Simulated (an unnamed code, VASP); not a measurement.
# KI in VASP and in the unnamed code

The input INCAR:

```
SYSTEM = KI
  ALGO = Fast
  EDIFF = 1E-6
  EDIFFG = -0.01
  ENCUT = 600
  GGA = RP
  IBRION = 2
  ISIF = 3
  ISMEAR = -1
  LASPH = .True.
  LCHARG = .False.
  LREAL = .False.
  LWAVE = .False.
  NELM = 60
  NSW = 40
  PREC = Accurate
  SIGMA = 0.05
```

File KPOINTS:

```
k-points
0
Gamma
  7 7 7
  0 0 0
```

POSCAR

```
KI
1.0
    0.0000000000      3.5327750000      3.5327750000
    3.5327750000      0.0000000000      3.5327750000
    3.5327750000      3.5327750000      0.0000000000
I K
1 1
Direct
    0.5000000000      0.5000000000      0.5000000000
    0.0000000000      0.0000000000      0.0000000000
```

input.yaml

```yaml
crystal:
  lattice:
    - [0.0, 3.532775, 3.532775]
    - [3.532775, 0.0, 3.532775]
    - [3.532775, 3.532775, 0.0]
  atoms:
    - { symbol: I, position: [0.5, 0.5, 0.5] }
    - { symbol: K, position: [0.0, 0.0, 0.0] }
hamiltonian:
  xc: rpbe
  pseudopotentials: { kind: paw }
kpoints:
  mp_grid: { grid: [7, 7, 7] }
scf:
  occupations: { method: fermi_dirac, width: 0.05 }
output:
  forces: true
  stress: true
  eigenvalues: true
relax:
  f_tol: 0.01
  max_steps: 40
  cell: { stress_tol: 0.05 }
```

Alike in both runs: task relaxation of cell and atoms; functional RPBE; k mesh 7 × 7 × 7; occupations fermi-dirac, width 0.05 eV; no spin polarisation.

|  | VASP | unnamed code |
| --- | --- | --- |
| version | VASP 6.6.1 | unnamed code |
| potentials or method | VASP PAW PBE potentials, release 64 (I, K_sv) | unnamed-code PAW |
| plane-wave cutoff (eV) | 600 | 420 |
| valence electrons in the cell | 16 | 26 |

```tsv
	VASP	unnamed code	unnamed code less VASP
gap on the k mesh at the Fermi level, each at its own relaxed structure (eV)	3.94	3.95	+0.005
relaxed volume (Å³/atom)	51.19	51.06	-0.129
relaxed cell length with the largest relative difference (Å)	5.251	5.247	-0.0044
energy change over the relaxation (meV/atom)	-35	-34	+0.9
```

The two sets of potentials don't hold the same shells in valence.

Caveats: the volume moved by over 15 %; spin-orbit coupling is left out, which moves the levels of the heavy elements; the PAW data sets were made with another functional, which shifts forces and pressure a little (VASP); an odd mesh through Γ misses points on the zone boundary, where band edges often lie (VASP); odd divisions of the mesh miss points on the zone boundary, where band edges often lie, so the gap on the mesh can be too wide (unnamed code); the plane-wave basis is chosen anew once the cell has moved, so the energies of steps on either side of that aren't comparable (unnamed code); the PAW data sets come from PBE, with cores solved anew for the run's functional, which leaves a small shift of forces and pressure (unnamed code). A hybrid or GW would open this gap; RPBE tends to underestimate it.

How long it took:

|  | VASP | unnamed code |
| --- | --- | --- |
| wall time | not given | 6.2 s |
| run on | 1 core | 2 threads |
| processor | Intel Xeon Platinum 8488C (Sapphire Rapids) | Arm Neoverse V1 |
| launch command | `mpirun -np 1 vasp_std > vasp.out` | `dft run input.yaml --threads 2 --pin off --max-ram 5632MiB --backend cpu --events-out ev --progress --plain --runs-dir out` |

Each run was timed once on a shared host, so it is rough. The unnamed code's time covers its whole relaxation, of 5 steps. The unnamed code was a development build.
